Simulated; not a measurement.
## Rb2MgH4, one structure, two calculations

Cell: a computed structure from the Materials Project (it need not be an observed phase).

Space group Pnma (No. 62); a = 8.2671, b = 6.3978, c = 11.2369 Å.

| site | Wyckoff | site symmetry | x | y | z |
| --- | --- | --- | --- | --- | --- |
| Rb1 | 4c | .m. | 0.1626 | 0.2500 | 0.5849 |
| Rb5 | 4c | .m. | 0.4932 | 0.2500 | 0.3001 |
| Mg | 4c | .m. | 0.2273 | 0.2500 | 0.9197 |
| H13 | 8d | 1 | 0.3047 | 0.4875 | 0.8447 |
| H21 | 4c | .m. | 0.0048 | 0.2500 | 0.9209 |
| H25 | 4c | .m. | 0.8149 | 0.2500 | 0.4277 |

One atom of each set is listed.

First run. Computed with an electronic-structure code: DFT, PBE, plane waves and PAW, scalar-relativistic, 420 eV cutoff, Γ-centred 4×5×3 k-points, Fermi–Dirac smearing 0.02 eV.

```csv
site,V_zz (10²¹ V/m²),η
Rb1,1.42,0.80
Rb5,-1.91,0.98
Mg,0.40,0.59
H13,0.46,0.06
H21,0.51,0.04
H25,0.43,0.01
```

Second run. The same atoms and settings, except that the functional is r2SCAN and the cutoff is 500 eV.

Question: Given the first result, estimate the second.

Answer: 

```tsv
site	V_zz	η	change of V_zz
Rb1	1.53	0.82	+0.11
Rb5	-2.04	0.98	-0.13
Mg	0.40	0.54	0.00
H13	0.46	0.06	0.00
H21	0.51	0.04	0.00
H25	0.43	0.01	0.00
```

The largest change of V_zz is on Rb5, from -1.91 to -2.04. In per cent, |V_zz| changes by +7 to +8 on Rb, +1 on H (all sites that start above 0.5).

Without spin–orbit coupling (the program notes it for Rb) the gradients can shift by some per cent, and by up to a factor of two, as the program warns.

Run times: of two timed runs behind this (inputs of 28 atoms), the shorter took 1.8 min of wall time and the longer 3.2 min, on one thread of Intel Xeon Platinum 8259CL (Skylake/Cascade Lake). Launch command: `dft run input.yaml --threads 1 --pin off --max-ram 2560MiB --backend cpu --events-out ev --progress --plain --runs-dir out`. The hosts were shared, so the times are rough. The program was a development build.
